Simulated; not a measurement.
# SnSeS (P3m1): notebook

Runs on SnSeS. Level: PBEsol. Tasks: band structure, phonons, elastic constants.

Everything below comes from runs of the program. Logs are shortened: lines on timing, memory, paths and dates and some standing lists are left out, and cuts for length are marked.

### Step 1. Starting point

Symmetry: P3m1, No. 156, trigonal system. Conventional cell: a = 3.760 Å, b = 3.760 Å, c = 6.364 Å, α = 90.00°, β = 90.00°, γ = 120.00°. Around Sn (site symmetry 3m) lie 3 S at 2.61 Å and 3 Se at 2.69 Å. Se (site symmetry 3m) is surrounded by 3 Sn at 2.69 Å. Around S (site symmetry 3m) lie 3 Sn at 2.61 Å.

The cell comes from a database or a generator and needn't be the stable form of this composition.

### Step 2. Band structure, PBEsol, spin-orbit coupling, no magnetisation

The input, input.yaml:

```yaml
crystal:
  lattice:
    - [3.76020271, 0.0, 0.0]
    - [-1.880101355, 3.2564310702, 0.0]
    - [0.0, 0.0, 6.36402501]
  atoms:
    - { symbol: Sn, position: [0.3333333333, 0.6666666667, 0.00764606] }
    - { symbol: Se, position: [0.0, 0.0, 0.7577104] }
    - { symbol: S, position: [0.6666666667, 0.3333333333, 0.23464454] }
hamiltonian:
  xc: pbesol
  pseudopotentials: { kind: paw_fr }
magnetization:
  noncollinear: true
  spin_orbit: true
kpoints:
  mp_grid: { grid: [8, 8, 4] }
  band_path:
    path:
      - [[0.0, 0.0, 0.0], [0.5, 0.0, 0.0], [0.3333333333, 0.3333333333, 0.0], [0.0, 0.0, 0.0], [0.0, 0.0, 0.5], [0.5, 0.0, 0.5], [0.3333333333, 0.3333333333, 0.5], [0.0, 0.0, 0.5]]
      - [[0.5, 0.0, 0.5], [0.5, 0.0, 0.0]]
      - [[0.3333333333, 0.3333333333, 0.0], [0.3333333333, 0.3333333333, 0.5]]
    npoints: 14
scf:
  occupations: { method: fermi_dirac, width: 0.05 }
  n_extra_bands: 7
output:
  forces: true
  stress: true
  eigenvalues: true
  fatbands: false
```

Potentials or basis: built-in PAW.

Started as:

```
dft run input.yaml --threads 2 --pin off --max-ram 5632MiB --backend cpu --events-out ev --progress --plain --runs-dir out
```

Output:

```text
Warning: RAYON_NUM_THREADS=2 ignored (pool sized by the plan → 2); use --threads N
scf.n_extra_bands = 7 over 36 filled bands (N_el = 36.0): the run solves 43 bands
Engine: dft, x86_64-unknown-linux-gnu
Pseudopotentials: kind: paw_fr
Pseudopotential: Sn, paw_fr, valence charge 14, recommended cutoff 420 eV (normal), Sn.paw#standard-fr
Pseudopotential: Se, paw_fr, valence charge 16, recommended cutoff 420 eV (normal), Se.paw#standard-fr
Pseudopotential: S, paw_fr, valence charge 6, recommended cutoff 420 eV (normal), S.paw#standard-fr
Functional definition: PBEsol
  exchange = pbesol_x
  correlation = pbesol_c
non-collinear run that drives no moment, with spin-orbit: no starting moment large enough to seed its density (crystal.atoms[].spin), no starting occupations that ask for one, no magnetisation constraint and no magnetic field, so the semilocal B_xc is pinned to zero
Crystal: 3 atoms, lattice volume = 77.926 Å³
Basis set: ecut = 420 eV, 1533 PW (Γ), exchange–correlation on 54×54×90 points (8 copies of the dense FFT grid, shifted against one another)
Bands: 43, of which v1, the nominal top of the filled ones, is band 36 counted from 1 (35 counted from 0)
Symmetry: 6 space group operations + 6 with time reversal
Magnetic group: BNS 156.50 (UNI 1280), of the structure as read, at distance tolerance 4.3e-5 Å
k-points: 35 of 256 (time reversal used)
Projection manifold: j_resolved (fully-relativistic pseudo-atomic orbitals)
Non-local potential: Sn, projectors of the file, l = 0: 2, l = 1: 4, l = 2: 4, l = 3: 4
Non-local potential: Se, projectors of the file, l = 0: 2, l = 1: 4, l = 2: 6, l = 3: 2
Non-local potential: S, projectors of the file, l = 0: 2, l = 1: 4, l = 2: 4
PAW form: soft (Blöchl's): semilocal exchange-correlation on the pseudo side does not see the compensation charge
PAW frozen core: Sn, regenerated for the run's functional, and the local potential with it (the file was generated under x = pbe(κ = 0.804, μ = 0.2195149727645171), c = pbe(β = 0.06672455060314922))
PAW frozen core: Se, regenerated for the run's functional, and the local potential with it (the file was generated under x = pbe(κ = 0.804, μ = 0.2195149727645171), c = pbe(β = 0.06672455060314922))
PAW frozen core: S, regenerated for the run's functional, and the local potential with it (the file was generated under x = pbe(κ = 0.804, μ = 0.2195149727645171), c = pbe(β = 0.06672455060314922))
PAW one-centre angular grid: Sn, 590 points (default); XC on 64 Gauss nodes
PAW one-centre angular grid: Se, 590 points (default); XC on 96 Gauss nodes
PAW one-centre angular grid: S, 110 points (default); XC on 64 Gauss nodes
Initial density: superposition of atomic densities (chi_scale 0.1, normalization cell, long waves kept (reshape's long-wave potential 0.11 eV rms))
Initial wavefunctions: pseudopotential atomic-orbital guess
Functional: x = pbesol(κ = 0.804, μ = 0.12345679012345678), c = pbesol(β = 0.046)
SCF iter   1: F=—  HF=-12262.658415 eV  |F-HF|=—  |Δ(HF+E_count)|=         —  Δρ=3.46e-2  dr2=1.68e0  dr2_m=0.00e0 (ungated)  ethr=3.10e-3  |M|=0.00e0 ∫|m|=0.00e0 μB  |m|>n=0.0e0 m-floor=0.0e0 τ_xc=0.0e0  β_m=0.30  ⟨swp⟩=8.3  Hψ=7209  notcnv=0  defer=5
preconditioner: auto → Resta (q_TF=auto, 2.399 Å⁻¹)  ε∞=4.3  [insulator: Δε(μ)=0.544 eV  Ē_g=9.317 eV  σ=0.050 eV  W_gap=0.99  n_scr=22 (ndim 8)  ℏωp=16.8 eV  f_vac=0.064  D(μ)=0.01/eV (n_scr^D=0)  ε∞_Penn≈4.3]
spin=Noncollinear: Resta preconditioning applied to the charge; magnetization (m_x, m_y, m_z) channels mix plain (no charge-response kernel on spin).
SCF iter   2: F=—  HF=-12262.393043 eV  |F-HF|=—  |Δ(HF+E_count)|=   2.65e-1  Δρ=2.36e-2  dr2=6.17e-1  dr2_m=0.00e0 (ungated)  ethr=3.10e-3  |M|=0.00e0 ∫|m|=0.00e0 μB  |m|>n=0.0e0 m-floor=0.0e0 τ_xc=0.0e0  β_m=0.54  ⟨swp⟩=2.0  Hψ=1970  notcnv=0  defer=52
SCF iter   3: F=—  HF=-12262.233603 eV  |F-HF|=—  |Δ(HF+E_count)|=   1.59e-1  Δρ=6.37e-3  dr2=2.51e-2  dr2_m=0.00e0 (ungated)  ethr=1.71e-3  |M|=0.00e0 ∫|m|=0.00e0 μB  |m|>n=0.0e0 m-floor=0.0e0 τ_xc=0.0e0  β_m=0.62  ⟨swp⟩=3.0  Hψ=2091  notcnv=0  defer=52
SCF iter   4: F=—  HF=-12262.229234 eV  |F-HF|=—  |Δ(HF+E_count)|=   4.37e-3  Δρ=1.57e-3  dr2=2.23e-3  dr2_m=0.00e0 (ungated)  ethr=6.96e-5  |M|=0.00e0 ∫|m|=0.00e0 μB  |m|>n=0.0e0 m-floor=0.0e0 τ_xc=0.0e0  β_m=0.71  ⟨swp⟩=2.5  Hψ=2409  notcnv=0  defer=56
SCF iter   5: F=—  HF=-12262.229928 eV  |F-HF|=—  |Δ(HF+E_count)|=   6.94e-4  Δρ=4.88e-4  dr2=2.61e-4  dr2_m=0.00e0 (ungated)  ethr=6.19e-6  |M|=0.00e0 ∫|m|=0.00e0 μB  |m|>n=0.0e0 m-floor=0.0e0 τ_xc=0.0e0  β_m=0.86  ⟨swp⟩=2.6  Hψ=2255  notcnv=0  defer=56
SCF iter   6: F=—  HF=-12262.230234 eV  |F-HF|=—  |Δ(HF+E_count)|=   3.06e-4  Δρ=1.35e-4  dr2=1.81e-5  dr2_m=0.00e0 (ungated)  ethr=7.26e-7  |M|=0.00e0 ∫|m|=0.00e0 μB  |m|>n=0.0e0 m-floor=0.0e0 τ_xc=0.0e0  β_m=0.79  ⟨swp⟩=2.0  Hψ=2709  notcnv=0  defer=56
SCF iter   7: F=—  HF=-12262.230247 eV  |F-HF|=—  |Δ(HF+E_count)|=   1.29e-5  Δρ=5.04e-5  dr2=2.34e-6  dr2_m=0.00e0 (ungated)  ethr=5.02e-8  |M|=0.00e0 ∫|m|=0.00e0 μB  |m|>n=0.0e0 m-floor=0.0e0 τ_xc=0.0e0  β_m=0.89  ⟨swp⟩=2.0  Hψ=2746  notcnv=0  defer=56
SCF iter   8: F=—  HF=-12262.230254 eV  |F-HF|=—  |Δ(HF+E_count)|=   7.41e-6  Δρ=1.30e-5  dr2=2.45e-7  dr2_m=0.00e0 (ungated)  ethr=6.51e-9  |M|=0.00e0 ∫|m|=0.00e0 μB  |m|>n=0.0e0 m-floor=0.0e0 τ_xc=0.0e0  β_m=0.94  ⟨swp⟩=2.0  Hψ=1999  notcnv=0  defer=56
SCF iter   9: F=-12262.230255 eV  HF=-12262.230255 eV  |F-HF|=1.55e-8  |Δ(HF+E_count)|=   6.19e-7  Δρ=5.14e-6  dr2=4.42e-8  dr2_m=0.00e0 (ungated)  ethr=2.78e-10  |M|=0.00e0 ∫|m|=0.00e0 μB  |m|>n=0.0e0 m-floor=0.0e0 τ_xc=0.0e0  ⟨swp⟩=11.8  Hψ=6482  notcnv=0
SCF 1 converged in 9 iterations: F = -12262.230255 eV  dr2 = 4.42e-8
NSCF: frozen V_eff on 129 k-points
SCF converged after 9 iterations
Magnetization: |M| = 0.0000 μB,  M = (+0.0000, +0.0000, +0.0000) μB
Absolute magnetization: 0.0000 μB (∫|m|)
  site 0: m = (+0.0000, +0.0000, +0.0000) μB, |m| = 0.0000 μB  (R = 1.08 Å)
  site 1: m = (+0.0000, +0.0000, +0.0000) μB, |m| = 0.0000 μB  (R = 1.11 Å)
  site 2: m = (+0.0000, +0.0000, +0.0000) μB, |m| = 0.0000 μB  (R = 1.08 Å)
Free energy (F): -12262.230255 eV
Harris-Foulkes:  -12262.230255 eV  (|F-HF|=1.55e-8)
Internal energy: -12262.230241 eV  (E = F + TS)
E sigma→0 (E₀):  -12262.230248 eV
Entropy (-TS):   -0.000014 eV (-0.005 meV/atom)
Fermi energy:    6.859420 eV
--- Per-component energies (eV) ---
  E_band       = -528.146234
  E_kinetic    = 412.319270
  E_local      = -4409.129948  (includes V_loc(G=0)·N_el)
  E_nonlocal   = -592.393040
  E_hartree    = 2245.784781
  E_xc         = -576.887507
  E_vxc        = -280.181190  (∫ρ·V_xc dr)
  E_paw        = -6524.942664  (= ΣΔE_a)
  E_vpaw       = -150.326159  (= ΣTr[D̂ρ^β])
  E_aug_tail   = -0.000606  (compensation charges beyond the density's cutoff)
  E_ewald      = -2818.342898
  E_core_change = 1.362371  (= ΣΔE_core)
  E_smearing   = -0.000014  (= −TS)
  E_closure    = 0.000000  (closes the sum)
  Σ components = -12262.230255   (vs F -12262.230255, Δ=0.00e0)
--- Forces (eV/Å), atoms counted from 1 ---
  atom   1  Sn    -0.00000000    -0.00000000    -0.00239843
  atom   2  Se     0.00000000    -0.00000000    -0.04566213
  atom   3  S      0.00000000     0.00000000     0.04802505
  max |Σ_I F_I| component: 3.55e-5 eV/Å
--- Stress (GPa, compression-positive) ---
       -1.008364       0.000000      -0.000000
        0.000000      -1.008364       0.000000
        0.000000       0.000000      -0.138746
  P = ⅓ Tr σ = -0.7185 GPa (-7.185 kbar)
--- Band table (eV; the first three rows and the last of 35) ---
  k-point 0: bands = ["-40.7927", "-40.7927", "-40.7709", "-40.7709", "-39.9031", "-39.9031", "-39.8848", "-39.8848", "-39.8746", "-39.8746", "-15.2825", "-15.2825", "-15.2613", "-15.2613", "-14.2608", "-14.2608", "-14.2272", "-14.2272", "-14.2186", "-14.2186", "-7.3603", "-7.3603", "-5.6397", "-5.6397", "0.6208", "0.6208", "5.3266", "5.3266", "5.4637", "5.4637", "5.9402", "5.9402", "6.2311", "6.2311", "6.4317", "6.4317", "7.6174", "7.6174", "9.4882", "9.4882", "10.9772", "10.9772", "11.3787"]
  k-point 1: bands = ["-40.7927", "-40.7927", "-40.7709", "-40.7709", "-39.9031", "-39.9031", "-39.8848", "-39.8848", "-39.8746", "-39.8746", "-15.2825", "-15.2825", "-15.2613", "-15.2613", "-14.2608", "-14.2608", "-14.2272", "-14.2272", "-14.2186", "-14.2186", "-7.3152", "-7.3152", "-5.7371", "-5.7371", "0.9071", "0.9071", "5.1460", "5.1460", "5.3727", "5.3727", "5.4579", "5.4580", "6.1784", "6.1784", "6.4523", "6.4524", "8.2375", "8.2375", "9.5021", "9.5021", "10.9050", "10.9050", "11.2989"]
  k-point 2: bands = ["-40.7927", "-40.7927", "-40.7709", "-40.7709", "-39.9031", "-39.9031", "-39.8848", "-39.8848", "-39.8746", "-39.8746", "-15.2825", "-15.2825", "-15.2613", "-15.2613", "-14.2608", "-14.2608", "-14.2272", "-14.2272", "-14.2185", "-14.2185", "-7.2652", "-7.2652", "-5.8373", "-5.8373", "1.2509", "1.2509", "4.5268", "4.5268", "5.3306", "5.3306", "5.4525", "5.4525", "6.1973", "6.1973", "6.4730", "6.4730", "8.6442", "8.6442", "9.5104", "9.5104", "10.8357", "10.8357", "11.2226"]
  k-point 34: bands = ["-40.7925", "-40.7924", "-40.7708", "-40.7708", "-39.9027", "-39.9026", "-39.8848", "-39.8848", "-39.8744", "-39.8744", "-15.2768", "-15.2749", "-15.2680", "-15.2670", "-14.2616", "-14.2613", "-14.2449", "-14.2431", "-14.1991", "-14.1988", "-5.3380", "-5.3336", "-5.1100", "-5.1040", "-0.8564", "-0.8399", "2.1166", "2.1480", "2.4698", "2.5466", "3.1530", "3.2283", "5.5943", "5.7128", "5.8763", "5.9061", "8.5843", "8.6615", "11.2157", "11.2489", "11.3988", "11.4461", "12.6991"]
```

Run time: 47 s. Hardware: 2 threads of AMD EPYC 7R43 (Zen 3), shared host; peak memory 0.79 GiB.

Results:

```yaml
Free_energy: -12262.2303 eV
Pressure: -0.7 GPa
Largest_force: 0.048 eV/Å
Band_gap_on_the_k_mesh: 0.80 eV, indirect (least direct gap 1.19 eV)
Band_gap_along_the_path: 0.78 eV, indirect (least direct gap 1.19 eV)
```

Forces on the atoms (eV/Å):
```
Sn   0.000  0.000 -0.002
Se   0.000  0.000 -0.046
S    0.000  0.000  0.048
```

Stress tensor (GPa, compression positive):
```
-1.01  0.00  0.00
 0.00 -1.01  0.00
 0.00  0.00 -0.14
```

Levels at the corners of the path, in eV from the valence-band top:
```tsv
point	band 32	band 33	band 34	band 35	band 36	band 37	band 38	band 39	band 40	band 41
Γ	-0.53	-0.24	-0.24	-0.04	-0.04	1.14	1.14	3.02	3.02	4.50
M	-2.62	-1.11	-1.11	-0.45	-0.45	1.03	1.03	3.84	3.84	5.52
K	-3.37	-1.53	-1.44	-1.31	-1.29	1.55	1.62	6.00	6.13	6.22
Γ	-0.53	-0.24	-0.24	-0.04	-0.04	1.14	1.14	3.02	3.02	4.50
A	-1.02	-0.28	-0.28	0.00	0.00	2.17	2.17	3.04	3.04	4.36
L	-2.15	-0.91	-0.91	-0.63	-0.63	0.80	0.80	4.15	4.15	4.95
H	-3.60	-0.83	-0.71	-0.59	-0.58	2.25	2.33	4.69	4.75	4.87
A	-1.02	-0.28	-0.28	0.00	0.00	2.17	2.17	3.04	3.04	4.36
L	-2.15	-0.91	-0.91	-0.63	-0.63	0.80	0.80	4.15	4.15	4.95
M	-2.62	-1.11	-1.11	-0.45	-0.45	1.03	1.03	3.84	3.84	5.52
K	-3.37	-1.53	-1.44	-1.31	-1.29	1.55	1.62	6.00	6.13	6.22
H	-3.60	-0.83	-0.71	-0.59	-0.58	2.25	2.33	4.69	4.75	4.87
```

Caveat: this functional lacks dispersion, which binds the layers, so the pressure and a relaxed spacing across them are unreliable; the PAW data sets come from PBE, with cores solved anew for the run's functional, which leaves a small shift of forces and pressure.

(Part 1 of 2 ends here.)
